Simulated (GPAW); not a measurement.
The system is CuI (Marshite).

```
I Cu
1.0
     0.00000    3.03150    3.03150
     3.03150    0.00000    3.03150
     3.03150    3.03150    0.00000
I Cu
1 1
Direct
  0.00000 0.00000 0.00000
  0.75000 0.75000 0.75000
```

- Program: GPAW 26.7.0
- Task: relaxation of cell and atoms
- Functional: revPBE
- Dispersion: D3(BJ)
- Potentials or basis: the program's PAW data sets (release 1.2.1) made for this functional
- Cutoff: 600 eV
- Basis: pw
- k mesh: 8 × 8 × 8
- Occupations: fermi-dirac, width 0.05 eV
- Spin: no spin polarisation

At the start: pressure -2.0 GPa; volume 27.86 Å³/atom.

How do energy, volume and symmetry change on relaxing?

Over 4 steps the energy falls by 7.6 meV/atom and the volume is 26.60 Å³/atom (-4.5 %); space group F-43m (No. 216, to 0.05 Å).

The path:
```csv
step,energy change (eV),largest force (eV/Å),pressure (GPa),volume (Å³)
1,0.0000,0.0000,-1.95,55.72
2,-0.0045,0.0000,-1.68,55.32
3,-0.0150,0.0000,0.16,53.02
4,-0.0152,0.0000,-0.01,53.21
```

Final structure:
```
CELL_PARAMETERS angstrom
0.00000 2.98528 2.98528
2.98528 0.00000 2.98528
2.98528 2.98528 0.00000
ATOMIC_POSITIONS crystal
I 0.00000 0.00000 0.00000
Cu 0.75000 0.75000 0.75000
```

Caveat: with this Cu data set, volumes or pressures lay over 1.5 % or 2 GPa off other programs in two to four cells of ten; the real-space grid changes only in steps as the cell moves.

Timing: the revPBE+D3(BJ) cell relaxation behind this (2 atoms in its input) needed 58 s of wall time on one thread of Intel Xeon Platinum 8375C (Ice Lake). The host was shared with other jobs, which can slow a run.
